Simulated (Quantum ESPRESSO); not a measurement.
# BaTi2Bi2O (P4/mmm) in Quantum ESPRESSO: further runs

Aim: see how the results for BaTi2Bi2O move with the level of theory and the settings. Levels: PBEsol, LDA. Tasks: band structure, single point, equation of state.

Everything below comes from runs of Quantum ESPRESSO 7.5. Logs are shortened: lines on timing, memory, paths and dates and some standing lists are left out, and cuts for length are marked.

### Step 1. The structure

The structure is tetragonal, space group P4/mmm (No. 123). Conventional cell: a = 4.115 Å, b = 4.115 Å, c = 8.707 Å, α = 90.00°, β = 90.00°, γ = 90.00°. Bi (site symmetry 4mm) has 4 Ti at 2.98 Å as nearest neighbours. Ba (site symmetry 4/mmm) has 8 Bi at 3.65 Å and 4 Ba at 4.12 Å as nearest neighbours. Ti (site symmetry mmm) is surrounded by 2 O at 2.06 Å. O (site symmetry 4/mmm) has 4 Ti at 2.06 Å as nearest neighbours.

The cell comes from a database or a generator and needn't be the stable form of this composition.

### Step 2. Band structure, PBEsol

pw.in

```
&CONTROL
  calculation = 'scf'
  prefix = 'pwscf'
  outdir = './tmp'
  pseudo_dir = './pseudo'
  tprnfor = .true.
  tstress = .true.
  disk_io = 'low'
/
&SYSTEM
  ibrav = 0
  celldm(1) = 8
  nat = 6
  ntyp = 4
  ecutwfc = 84
  nbnd = 46
  occupations = 'smearing'
  smearing = 'fd'
  degauss = 0.00367493
/
&ELECTRONS
  conv_thr = 1.2d-09
  electron_maxstep = 120
  mixing_beta = 0.5
/
ATOMIC_SPECIES
Bi   208.9804 Bi.upf
Ba   137.3270 Ba.upf
Ti    47.8670 Ti.upf
O     15.9990 O.upf
CELL_PARAMETERS alat
  0.9721020471048   0.0000000000000   0.0000000000000
  0.0000000000000   0.9721020471048   0.0000000000000
  0.0000000000000   0.0000000000000   2.0567963388724
ATOMIC_POSITIONS crystal
Bi     0.0000000000    0.0000000000    0.7524360000
Bi     0.0000000000    0.0000000000    0.2475640000
Ba     0.5000000000    0.5000000000    0.5000000000
Ti     0.5000000000    0.0000000000    0.0000000000
Ti     0.0000000000    0.5000000000    0.0000000000
O      0.5000000000    0.5000000000    0.0000000000
K_POINTS automatic
7 7 3 0 0 0
```

bands.in

```
&CONTROL
  calculation = 'bands'
  prefix = 'pwscf'
  outdir = './tmp'
  pseudo_dir = './pseudo'
  disk_io = 'low'
  verbosity = 'high'
/
&SYSTEM
  ibrav = 0
  celldm(1) = 8
  nat = 6
  ntyp = 4
  ecutwfc = 84
  nbnd = 46
  occupations = 'smearing'
  smearing = 'fd'
  degauss = 0.00367493
/
&ELECTRONS
  conv_thr = 1d-08
  electron_maxstep = 120
  mixing_beta = 0.5
  diago_full_acc = .true.
  startingwfc = 'random'
/
ATOMIC_SPECIES
Bi   208.9804 Bi.upf
Ba   137.3270 Ba.upf
Ti    47.8670 Ti.upf
O     15.9990 O.upf
CELL_PARAMETERS alat
  0.9721020471048   0.0000000000000   0.0000000000000
  0.0000000000000   0.9721020471048   0.0000000000000
  0.0000000000000   0.0000000000000   2.0567963388724
ATOMIC_POSITIONS crystal
Bi     0.0000000000    0.0000000000    0.7524360000
Bi     0.0000000000    0.0000000000    0.2475640000
Ba     0.5000000000    0.5000000000    0.5000000000
Ti     0.5000000000    0.0000000000    0.0000000000
Ti     0.0000000000    0.5000000000    0.0000000000
O      0.5000000000    0.5000000000    0.0000000000
K_POINTS crystal
60
 0.0000000000  0.0000000000  0.0000000000 1
 0.0000000000  0.0833333333  0.0000000000 1
 0.0000000000  0.1666666667  0.0000000000 1
 0.0000000000  0.2500000000  0.0000000000 1
 0.0000000000  0.3333333333  0.0000000000 1
 0.0000000000  0.4166666667  0.0000000000 1
 0.0000000000  0.5000000000  0.0000000000 1
 0.0833333333  0.5000000000  0.0000000000 1
 0.1666666667  0.5000000000  0.0000000000 1
 0.2500000000  0.5000000000  0.0000000000 1
 0.3333333333  0.5000000000  0.0000000000 1
 0.4166666667  0.5000000000  0.0000000000 1
 0.5000000000  0.5000000000  0.0000000000 1
 0.4500000000  0.4500000000  0.0000000000 1
 0.4000000000  0.4000000000  0.0000000000 1
 0.3500000000  0.3500000000  0.0000000000 1
 0.3000000000  0.3000000000  0.0000000000 1
 0.2500000000  0.2500000000  0.0000000000 1
 0.2000000000  0.2000000000  0.0000000000 1
 0.1500000000  0.1500000000  0.0000000000 1
 0.1000000000  0.1000000000  0.0000000000 1
 0.0500000000  0.0500000000  0.0000000000 1
 0.0000000000  0.0000000000  0.0000000000 1
 0.0000000000  0.0000000000  0.1666666667 1
 0.0000000000  0.0000000000  0.3333333333 1
 0.0000000000  0.0000000000  0.5000000000 1
 0.0000000000  0.0714285714  0.5000000000 1
 0.0000000000  0.1428571429  0.5000000000 1
 0.0000000000  0.2142857143  0.5000000000 1
 0.0000000000  0.2857142857  0.5000000000 1
 0.0000000000  0.3571428571  0.5000000000 1
 0.0000000000  0.4285714286  0.5000000000 1
 0.0000000000  0.5000000000  0.5000000000 1
 0.0714285714  0.5000000000  0.5000000000 1
 0.1428571429  0.5000000000  0.5000000000 1
 0.2142857143  0.5000000000  0.5000000000 1
 0.2857142857  0.5000000000  0.5000000000 1
 0.3571428571  0.5000000000  0.5000000000 1
 0.4285714286  0.5000000000  0.5000000000 1
 0.5000000000  0.5000000000  0.5000000000 1
 0.4583333333  0.4583333333  0.5000000000 1
 0.4166666667  0.4166666667  0.5000000000 1
 0.3750000000  0.3750000000  0.5000000000 1
 0.3333333333  0.3333333333  0.5000000000 1
 0.2916666667  0.2916666667  0.5000000000 1
 0.2500000000  0.2500000000  0.5000000000 1
 0.2083333333  0.2083333333  0.5000000000 1
 0.1666666667  0.1666666667  0.5000000000 1
 0.1250000000  0.1250000000  0.5000000000 1
 0.0833333333  0.0833333333  0.5000000000 1
 0.0416666667  0.0416666667  0.5000000000 1
 0.0000000000  0.0000000000  0.5000000000 1
 0.0000000000  0.5000000000  0.0000000000 1
 0.0000000000  0.5000000000  0.1666666667 1
 0.0000000000  0.5000000000  0.3333333333 1
 0.0000000000  0.5000000000  0.5000000000 1
 0.5000000000  0.5000000000  0.0000000000 1
 0.5000000000  0.5000000000  0.1666666667 1
 0.5000000000  0.5000000000  0.3333333333 1
 0.5000000000  0.5000000000  0.5000000000 1
```

Potentials or basis: PseudoDojo 0.4.1 SR PBEsol standard.

The run is started by

```
> OMP_NUM_THREADS=1 mpirun -n 2 pw.x -nk 2 -in pw.in > pw.out
> OMP_NUM_THREADS=1 mpirun -n 2 pw.x -nk 2 -in bands.in > bands.out
```

pw.out:

```text
This program is part of the open-source Quantum ESPRESSO suite
     for quantum simulation of materials; please cite
         "P. Giannozzi et al., J. Phys.:Condens. Matter 21 395502 (2009);
         "P. Giannozzi et al., J. Phys.:Condens. Matter 29 465901 (2017);
         "P. Giannozzi et al., J. Chem. Phys. 152 154105 (2020);
     in publications or presentations arising from this work. More details at

     Message from routine setup:
     using ibrav=0 with symmetry is DISCOURAGED, use correct ibrav instead

     K-points division:     npool     =       2
     Subspace diagonalization in iterative solution of the eigenvalue problem:
     a serial algorithm will be used

     G-vector sticks info
     --------------------
     sticks:   dense  smooth     PW     G-vecs:    dense   smooth      PW
     Sum        1617    1617    437               103537   103537   15119

     Using Slab Decomposition

     bravais-lattice index     =            0
     lattice parameter (alat)  =       8.0000  a.u.
     unit-cell volume          =     995.1418 (a.u.)^3
     number of atoms/cell      =            6
     number of atomic types    =            4
     number of electrons       =        70.00
     number of Kohn-Sham states=           46
     kinetic-energy cutoff     =      84.0000  Ry
     charge density cutoff     =     336.0000  Ry
     scf convergence threshold =      1.2E-09
     mixing beta               =       0.5000
     number of iterations used =            8  plain     mixing
     Exchange-correlation= PBESOL
                           (   1   4  10   8   0   0   0)

     celldm(1)=   8.000000  celldm(2)=   0.000000  celldm(3)=   0.000000
     celldm(4)=   0.000000  celldm(5)=   0.000000  celldm(6)=   0.000000

     crystal axes: (cart. coord. in units of alat)
               a(1) = (   0.972102   0.000000   0.000000 )
               a(2) = (   0.000000   0.972102   0.000000 )
               a(3) = (   0.000000   0.000000   2.056796 )

     reciprocal axes: (cart. coord. in units 2 pi/alat)
               b(1) = (  1.028699  0.000000  0.000000 )
               b(2) = (  0.000000  1.028699  0.000000 )
               b(3) = (  0.000000  0.000000  0.486193 )

     PseudoPot. # 1 for Bi read from file:
     Bi.upf
     Pseudo is Norm-conserving + core correction, Zval = 15.0
     Generated using ONCVPSP code by D. R. Hamann
     Using radial grid of 1472 points,  6 beta functions with:
                l(1) =   0
                l(2) =   0
                l(3) =   1
                l(4) =   1
                l(5) =   2
                l(6) =   2

     PseudoPot. # 2 for Ba read from file:
     Ba.upf
     Pseudo is Norm-conserving + core correction, Zval = 10.0
     Generated using ONCVPSP code by D. R. Hamann
     Using radial grid of 1936 points,  6 beta functions with:
                l(1) =   0
                l(2) =   0
                l(3) =   1
                l(4) =   1
                l(5) =   2
                l(6) =   2

     PseudoPot. # 3 for Ti read from file:
     Ti.upf
     Pseudo is Norm-conserving + core correction, Zval = 12.0
     Generated using ONCVPSP code by D. R. Hamann
     Using radial grid of 1586 points,  6 beta functions with:
                l(1) =   0
                l(2) =   0
                l(3) =   1
                l(4) =   1
                l(5) =   2
                l(6) =   2

     PseudoPot. # 4 for O  read from file:
     O.upf
     Pseudo is Norm-conserving + core correction, Zval =  6.0
     Generated using ONCVPSP code by D. R. Hamann
     Using radial grid of  936 points,  5 beta functions with:
                l(1) =   0
                l(2) =   0
                l(3) =   1
                l(4) =   1
                l(5) =   2

     atomic species   valence    mass     pseudopotential
     Bi               15.00   208.98040     Bi( 1.00)
     Ba               10.00   137.32700     Ba( 1.00)
     Ti               12.00    47.86700     Ti( 1.00)
     O                 6.00    15.99900     O ( 1.00)

[... 32 lines left out ...]

     iteration #  1     ecut=    84.00 Ry     beta= 0.50
     Davidson diagonalization with overlap
     ethr =  1.00E-02,  avg # of iterations =  6.3

     total energy              =    -654.07166392 Ry
     estimated scf accuracy    <       0.82985679 Ry

     iteration #  2     ecut=    84.00 Ry     beta= 0.50
     Davidson diagonalization with overlap
     ethr =  1.19E-03,  avg # of iterations =  6.6

     total energy              =    -653.48605538 Ry
     estimated scf accuracy    <      10.05436891 Ry

     iteration #  3     ecut=    84.00 Ry     beta= 0.50
     Davidson diagonalization with overlap
     ethr =  1.19E-03,  avg # of iterations =  6.6
[... 57 lines left out ...]
     total energy              =    -654.47661317 Ry
     estimated scf accuracy    <       0.00000004 Ry

     iteration # 12     ecut=    84.00 Ry     beta= 0.50
     Davidson diagonalization with overlap
     ethr =  5.52E-11,  avg # of iterations =  4.2

     total energy              =    -654.47661318 Ry
     estimated scf accuracy    <          4.0E-09 Ry

     iteration # 13     ecut=    84.00 Ry     beta= 0.50
     Davidson diagonalization with overlap
     ethr =  5.67E-12,  avg # of iterations =  3.8

     End of self-consistent calculation

          k = 0.0000 0.0000 0.0000 ( 12933 PWs)   bands (ev):

   -46.0083 -45.9204 -22.5436 -22.5436 -22.5234 -22.4396 -22.0427 -22.0427
   -17.4563 -11.1147 -11.1124 -11.1124 -11.1096 -11.1091 -11.1091 -11.0974
   -11.0852 -11.0845 -11.0774  -8.6314  -2.8091  -2.4297  -2.4297  -0.1610
     0.6201   6.1671   6.1671   6.5429   6.5934   9.4955   9.4955   9.8138
    10.0248  10.8249  11.2480  11.5652  11.5652  12.0816  12.3791  12.3791
    12.6885  13.0466  13.0466  13.3152  13.7567  14.3777

          k = 0.0000 0.0000 0.1621 ( 12948 PWs)   bands (ev):

   -46.0083 -45.9204 -22.5436 -22.5436 -22.5234 -22.4396 -22.0427 -22.0427
   -17.4563 -11.1146 -11.1146 -11.1145 -11.1098 -11.1068 -11.1068 -11.0931
   -11.0850 -11.0847 -11.0818  -8.6315  -2.8150  -2.4297  -2.4297   0.0120
     0.4086   6.1657   6.1657   6.4752   7.1537   8.9774   9.5743   9.5743
     9.8138  10.8820  11.2115  11.2115  11.3409  11.9219  12.4114  12.4114
    13.1359  13.3069  13.6066  13.6066  14.1211  14.3777
[... 147 lines left out ...]
   -45.9655 -45.9611 -22.7972 -22.4814 -22.4772 -22.3074 -22.2526 -21.9226
   -17.3816 -11.1242 -11.1238 -11.1117 -11.1116 -11.1025 -11.0987 -11.0783
   -11.0711 -11.0694 -11.0633  -7.7867  -2.8952  -2.8792  -2.5038   0.8290
     0.9755   4.1424   4.1576   5.6442   7.9216   8.2691   8.3353   8.3940
     8.4423   9.4940  11.0725  11.2465  12.6979  12.7551  12.7953  12.8197
    13.2921  13.2991  13.4167  14.0303  14.6771  14.7126

          k = 0.4409 0.4409 0.1621 ( 12924 PWs)   bands (ev):

   -45.9655 -45.9611 -22.7972 -22.4814 -22.4772 -22.3074 -22.2526 -21.9226
   -17.3816 -11.1217 -11.1216 -11.1141 -11.1140 -11.1022 -11.0990 -11.0745
   -11.0712 -11.0693 -11.0671  -7.7868  -2.8948  -2.8790  -2.5032   0.8415
     0.9587   4.1393   4.1593   5.6303   7.9313   7.9354   8.1733   8.8186
     8.8866   9.3569  11.1198  11.1951  12.5968  12.6381  12.6960  12.8040
    12.8195  12.8725  13.4720  14.4189  14.5487  14.9203

     the Fermi energy is    11.2853 ev

!    total energy              =    -654.47661318 Ry
     estimated scf accuracy    <          5.3E-10 Ry
     smearing contrib. (-TS)   =      -0.00209478 Ry
     internal energy E=F+TS    =    -654.47451840 Ry

     The total energy is F=E-TS. E is the sum of the following terms:
     one-electron contribution =    -334.94095002 Ry
     hartree contribution      =     200.56995339 Ry
     xc contribution           =    -142.08982627 Ry
     ewald contribution        =    -378.01369549 Ry

     convergence has been achieved in  13 iterations

     Forces acting on atoms (cartesian axes, Ry/au):

     atom    1 type  1   force =     0.00000000    0.00000000    0.00783437
     atom    2 type  1   force =     0.00000000    0.00000000   -0.00783437
     atom    3 type  2   force =     0.00000000    0.00000000    0.00000000
     atom    4 type  3   force =     0.00000000    0.00000000    0.00000000
     atom    5 type  3   force =     0.00000000    0.00000000    0.00000000
     atom    6 type  4   force =     0.00000000    0.00000000    0.00000000

     Total force =     0.011079     Total SCF correction =     0.000004

     Computing stress (Cartesian axis) and pressure

          total   stress  (Ry/bohr**3)                   (kbar)     P=      -37.44
  -0.00026659   0.00000000   0.00000000          -39.22        0.00        0.00
   0.00000000  -0.00026659   0.00000000            0.00      -39.22        0.00
   0.00000000   0.00000000  -0.00023028            0.00        0.00      -33.87

=------------------------------------------------------------------------------=
   JOB DONE.
=------------------------------------------------------------------------------=
```

Run time: 6.4 min. Hardware: 2 MPI ranks of Intel Xeon 6975P-C (Granite Rapids), shared host; peak memory 0.78 GiB.

Results:

```
Free energy            : -8904.6080 eV
Pressure               : -3.7 GPa
Largest force          : 0.201 eV/Å
Band gap on the k mesh : none (metal or under the smearing width)
```

Forces on the atoms (eV/Å):
```
Bi   0.000  0.000  0.201
Bi   0.000  0.000 -0.201
Ba   0.000  0.000  0.000
Ti   0.000  0.000  0.000
Ti   0.000  0.000  0.000
O    0.000  0.000  0.000
```

Stress tensor (GPa, compression positive):
```
-3.92  0.00  0.00
 0.00 -3.92  0.00
 0.00  0.00 -3.39
```

Levels at the corners of the path, in eV from the Fermi level:
```
point  band 32  band 33  band 34  band 35  band 36  band 37  band 38  band 39
    Γ    -1.47    -1.26    -0.46    -0.04     0.28     0.28     0.80     1.09
    X    -1.91    -0.93    -0.92     0.08     0.17     0.26     0.82     0.82
    M    -2.96    -2.96    -1.91    -0.13    -0.13     1.44     1.52     1.57
    Γ    -1.47    -1.26    -0.46    -0.04     0.28     0.28     0.80     1.09
    Z    -1.68    -1.47    -0.38    -0.17    -0.17     0.10     0.57     1.13
    R    -2.19    -1.13    -0.76     0.26     0.27     0.72     0.82     1.47
    A    -2.33    -2.33    -1.82    -0.21    -0.21     1.24     1.24     1.32
    Z    -1.68    -1.47    -0.38    -0.17    -0.17     0.10     0.57     1.13
    X    -1.91    -0.93    -0.92     0.08     0.17     0.26     0.82     0.82
    R    -2.19    -1.13    -0.76     0.26     0.27     0.72     0.82     1.47
    M    -2.96    -2.96    -1.91    -0.13    -0.13     1.44     1.52     1.57
    A    -2.33    -2.33    -1.82    -0.21    -0.21     1.24     1.24     1.32
```

Caveat: this release of the barium file is off; spin-orbit coupling is left out, which moves the levels of the heavy elements; semilocal functionals often make such compounds metallic where correlation or magnetic order opens a gap, which also shifts bond lengths.

[end of part 1 of 2]
